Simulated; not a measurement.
The system is Sr3SnO.

```xyz
5
Lattice="5.1200 0.0000 0.0000 0.0000 5.1200 0.0000 0.0000 0.0000 5.1200" Properties=species:S:1:pos:R:3 pbc="T T T"
Sn    0.0000    0.0000    0.0000
Sr    2.5600    2.5600    0.0000
Sr    2.5600    0.0000    2.5600
Sr    0.0000    2.5600    2.5600
O     2.5600    2.5600    2.5600
```

```yaml
Program: an electronic-structure code
Task: relaxation of cell and atoms
Functional: RPBE
Dispersion: D4
Potentials_or_basis: built-in PAW
Cutoff: "420 eV (not typed: the program's choice for these potentials)"
k_mesh: 5 × 5 × 5
Occupations: fermi-dirac, width 0.05 eV
Spin: no spin polarisation
```

At the start: volume 26.84 Å³/atom.

Q: How do energy, volume and symmetry change on relaxing?

A: It ends after 4 steps and the volume is 27.66 Å³/atom (+3.1 %); space group Pm-3m (No. 221, to 0.05 Å).

Step by step:
| step | energy change (eV) | largest force (eV/Å) | volume (Å³) |
| --- | --- | --- | --- |
| 1 | 0.0000 | 0.0000 | 134.22 |
| 2 | -0.0094 | 0.0000 | 140.32 |
| 3 | -0.0146 | 0.0000 | 138.32 |
| 4 | -0.0172 | 0.0000 | 138.32 |

Final structure:
```cif
data_structure
_symmetry_space_group_name_H-M 'P 1'
_symmetry_Int_Tables_number 1
_cell_length_a 5.1717
_cell_length_b 5.1717
_cell_length_c 5.1717
_cell_angle_alpha 90.000
_cell_angle_beta 90.000
_cell_angle_gamma 90.000
_cell_volume 138.32
loop_
_atom_site_label
_atom_site_type_symbol
_atom_site_fract_x
_atom_site_fract_y
_atom_site_fract_z
_atom_site_occupancy
Sn1 Sn 0.00000 0.00000 0.00000 1
Sr1 Sr 0.50000 0.50000 0.00000 1
Sr2 Sr 0.50000 0.00000 0.50000 1
Sr3 Sr 0.00000 0.50000 0.50000 1
O1 O 0.50000 0.50000 0.50000 1
```

Caveat: the plane-wave basis is chosen anew once the cell has moved, so the energies of steps on either side of that aren't comparable; the PAW data sets come from PBE, with cores solved anew for the run's functional, which leaves a small shift of forces and pressure.

The RPBE+D4 cell relaxation behind this (5 atoms in its input) took 14 s on 2 threads of Intel Xeon at 2.5 GHz (Skylake/Cascade Lake), with a peak memory of 0.43 GiB. Launch command: `dft run input.yaml --threads 2 --pin off --max-ram 5632MiB --backend cpu --events-out ev --progress --plain --runs-dir out`. The host was shared, so the time is rough. The program was a development build.
